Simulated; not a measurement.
Runs of the program on Sb2Ru. It takes space group Pnnm (No. 58, orthorhombic). The conventional cell has a = 5.951 Å, b = 6.674 Å, c = 3.179 Å, α = 90.00°, β = 90.00°, γ = 90.00°. Around Sb (site symmetry m) lie 3 Ru at 2.63 to 2.65 Å and 1 Sb at 2.86 Å. Around Ru (site symmetry 2/m) lie 6 Sb at 2.63 to 2.65 Å.

```tsv
level	cutoff (eV)	gap on the mesh (eV)	pressure (GPa)	relaxed volume (Å³/atom)
BLYP	420	0.20	0.0	23.34
r2SCAN	500	0.29	0.0	(a)
RPBE	420	0.17	0.0	22.27
LDA	420	(b)	0.0	20.62
PBEsol	420	0.13	0.0	21.01
revPBE	420	0.17	0.0	(c)
```

Alike in all rows: task relaxation of cell and atoms; potentials or basis built-in PAW; no spin polarisation; cell relaxed; k mesh 5 × 4 × 8; smearing fermi-dirac 0.05 eV.

Task: Fill in the values left out.

Result: (a) 21.50; (b) 0.12; (c) 22.15.

Caveats: odd divisions of the mesh miss points on the zone boundary, where band edges often lie, so the gap on the mesh can be too wide; the plane-wave basis is chosen anew once the cell has moved, so the energies of steps on either side of that aren't comparable; spin-orbit coupling is left out, which moves the levels of the heavy elements; the PAW data sets come from PBE, with cores solved anew for the run's functional, which leaves a small shift of forces and pressure.

A k mesh can miss the band edges, and the runs leave out spin-orbit coupling on Ru, Sb.

Runs at the PBE level aren't shown here.

Wall times with 6 atoms in the input: PBEsol cell relaxation, 68 s; RPBE cell relaxation, 82 s; BLYP cell relaxation, 86 s; LDA cell relaxation, 89 s; revPBE cell relaxation, 91 s; r2SCAN cell relaxation, 2.8 min. They ran on 2 threads of Arm Neoverse V1. The times give a sense of scale, and aren't a controlled comparison. The hosts were shared, and the program was a development build.
